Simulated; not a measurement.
Input and command of a calculation (plane waves; scalar-relativistic PAW potentials unless the input names others):

```yaml
crystal:
  lattice:
    - [0.0, 3.1046929724, 3.1046929724]
    - [3.1046929724, 0.0, 3.1046929724]
    - [3.1046929724, 3.1046929724, 0.0]
  atoms:
    - { symbol: "Y", position: [0.5, 0.5, 0.5], spin: 2.0 }
    - { symbol: Sb, position: [0.0, 0.0, 0.0] }
basis:
  ecutwfc: 500
kpoints:
  mp_grid: { grid: [12, 12, 12] }
hamiltonian:
  xc: r2scan
scf:
  occupations: { method: gaussian, width: 0.1 }
  max_iter: 100
output:
  forces: true
  eigenvalues: true
  stress: true
```

```bash
dft run input.yaml --threads 1 --pin off --max-ram 2560MiB --backend cpu --events-out ev --progress --plain --runs-dir out
```

What will the program do with this input?

The program refuses it, because of a moment without spin polarisation (crystal.atoms[0].spin: not typed → 2.0). Without that key it is accepted.

Abridged log:
```
Error: inconsistent input (magnetization.spin_polarized): false but per-atom `spin:`, `per_species`, `initial_magnetization`, `magnetic_field`, or `spin_locking` is set
```